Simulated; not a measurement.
Runs of the program on SnAs. Symmetry: Fm-3m, No. 225, cubic system. Conventional cell: a = 5.681 Å, b = 5.681 Å, c = 5.681 Å, α = 90.00°, β = 90.00°, γ = 90.00°. Around Sn (site symmetry m-3m) lie 6 As at 2.84 Å. Around As (site symmetry m-3m) lie 6 Sn at 2.84 Å.

| task | level | cell | k mesh | cutoff (eV) | smearing | basis error allowed | mesh quality | gap on the mesh (eV) | pressure (GPa) |
| --- | --- | --- | --- | --- | --- | --- | --- | --- | --- |
| single point | PBE | as given | 8 × 8 × 8 | 228 | gaussian 0.011 eV | 0.001 eV/atom | not flagged | none | 4.9 |
| phonons | PBE | as given | 6 × 6 × 6 | 246 | fermi-dirac 0.05 eV | 0.001 eV/atom | coarse | none | - |
| relaxation of cell and atoms | BLYP | relaxed | 8 × 8 × 8 | - | fermi-dirac 0.05 eV | 0.001 eV/atom | not flagged | - | 0.0 |
| single point | PBE | as given | 4 × 4 × 4 | 198 | fermi-dirac 0.02 eV | 0.003 eV/atom | coarse | none | (a) |
| band structure | revPBE | as given | 8 × 8 × 8 | 227 | fermi-dirac 0.05 eV | 0.001 eV/atom | not flagged | - | 6.1 |

Alike in all rows: potentials or basis all-electron LAPW, scalar-relativistic; no spin polarisation.

Problem. Fill in the values left out.

Solution. (a) 4.3.

Caveats: some runs use coarse meshes; the k mesh is thin for a metal, which can move the energy by tens of meV per atom (some runs); a metal's response needs a denser mesh (some runs); spin-orbit coupling is left out, which moves the levels of the heavy elements (some runs).

A k mesh can miss the band edges, and the runs leave out spin-orbit coupling on As, Sn.

A gap of «none» marks a metal or a gap under the smearing width.

Wall times: PBE single point (2 runs, 2 atoms), 2.5 to 3.2 s each; revPBE band structure (2 atoms), 6.3 s; BLYP cell relaxation (2 atoms), 18 s; PBE phonon run, 28 s. They ran on one thread of various AMD EPYC and Arm Neoverse processors. Launch command: `dft run input.yaml --threads 1 --pin off --max-ram 3072MiB --backend cpu --events-out ev --progress --plain --runs-dir out`. This isn't a like-for-like benchmark. The hosts were shared, and the program was a development build.
